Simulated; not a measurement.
**TlCoF3: the effect of fixed moment**

TlCoF3:

```xyz
5
Lattice="4.2003 0.0000 0.0000 0.0000 4.2003 0.0000 0.0000 0.0000 4.2003" Properties=species:S:1:pos:R:3 pbc="T T T"
Tl    0.0000    0.0000    0.0000
Co    2.1002    2.1002    2.1002
F     2.1002    2.1002    0.0000
F     2.1002    0.0000    2.1002
F     0.0000    2.1002    2.1002
```

The cell comes from a database or a generator and needn't be the stable form of this composition.

Alike in all runs:

```yaml
Program: an electronic-structure code
Task: single point
Functional: PBE
Potentials_or_basis: built-in PAW
Cutoff: "420 eV (not typed: the program's choice for these potentials)"
k_mesh: 5 × 5 × 5
Occupations: fermi-dirac, width 0.05 eV
```

One run gave: energy over the lowest run 110.1 meV/atom; pressure -3.8 GPa. Which fixed moment did it use?
A. 0.5
B. 0
C. 1.5
D. 1
E. 2.5

C.

```tsv
fixed moment	spin	starting moments	energy over the lowest run (meV/atom)	pressure (GPa)
0	collinear spin, program default start	-	198.0	-5.1
0.5	collinear spin, ferromagnetic start	[0.0, 0.5, 0.0, 0.0, 0.0] μB	185.9	-4.4
1	collinear spin, ferromagnetic start	[0.0, 1.0, 0.0, 0.0, 0.0] μB	141.9	-3.9
1.5	collinear spin, ferromagnetic start	[0.0, 1.5, 0.0, 0.0, 0.0] μB	110.1	-3.8
2	collinear spin, ferromagnetic start	[0.0, 2.0, 0.0, 0.0, 0.0] μB	71.2	-3.0
2.5	collinear spin, ferromagnetic start	[0.0, 2.5, 0.0, 0.0, 0.0] μB	36.8	-1.9
3	collinear spin, ferromagnetic start	[0.0, 3.0, 0.0, 0.0, 0.0] μB	0.0	-0.8
4	collinear spin, ferromagnetic start	[0.0, 4.0, 0.0, 0.0, 0.0] μB	389.1	-0.1
```

Caveats: the total moment is fixed, so each spin has its own Fermi level; the thresholds are loose for stress; a cell with one magnetic atom can't hold antiferromagnetic order, which such compounds often take (some runs).

Timing: 8 timed runs behind this (PBE single point; inputs of 5 atoms) needed 1.1 to 2 s of wall time each (median 1.6 s), on 2 threads of Intel Xeon 6975P-C (Granite Rapids). Launch command: `dft run input.yaml --threads 2 --pin off --max-ram 5632MiB --backend cpu --events-out ev --progress --plain --runs-dir out`. The hosts were shared, and the program was a development build.
